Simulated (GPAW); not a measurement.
The system is Sn.

```
CELL_PARAMETERS angstrom
-1.89465 1.89465 1.89465
1.89465 -1.89465 1.89465
1.89465 1.89465 -1.89465
ATOMIC_POSITIONS crystal
Sn 0.00000 0.00000 0.00000
```

This isn't the form of Sn at room conditions, which is tetragonal (white tin).

```yaml
Program: GPAW 26.7.0
Task: relaxation of cell and atoms
Functional: revPBE
Potentials_or_basis: the program's PAW data sets (release 1.2.1) made for this functional
Cutoff: 600 eV
Basis: pw
k_mesh: 10 × 10 × 10
Occupations: fermi-dirac, width 0.05 eV
Spin: no spin polarisation
```

At the start: pressure 1.4 GPa; volume 27.20 Å³/atom.

Question: How do energy, volume and symmetry change on relaxing?

Answer: Over 3 steps the energy falls by 3.5 meV/atom and the volume is 28.04 Å³/atom (+3.1 %); space group Im-3m (No. 229, to 0.05 Å).

The path:
| step | energy change (eV) | largest force (eV/Å) | pressure (GPa) | volume (Å³) |
| --- | --- | --- | --- | --- |
| 1 | 0.0000 | 0.0000 | 1.37 | 27.20 |
| 2 | -0.0019 | 0.0000 | 0.91 | 27.48 |
| 3 | -0.0035 | 0.0000 | 0.04 | 28.04 |

Final structure:
```yaml
crystal:
  lattice:
    - [-1.91376, 1.91376, 1.91376]
    - [1.91376, -1.91376, 1.91376]
    - [1.91376, 1.91376, -1.91376]
  atoms:
    - { symbol: Sn, position: [0.00000, 0.00000, 0.00000] }
```

Caveat: the real-space grid changes only in steps as the cell moves.

Cost: the revPBE cell relaxation behind this took 22 s of wall time on one thread of Arm Neoverse V2. The host was shared with other jobs, which can slow a run.
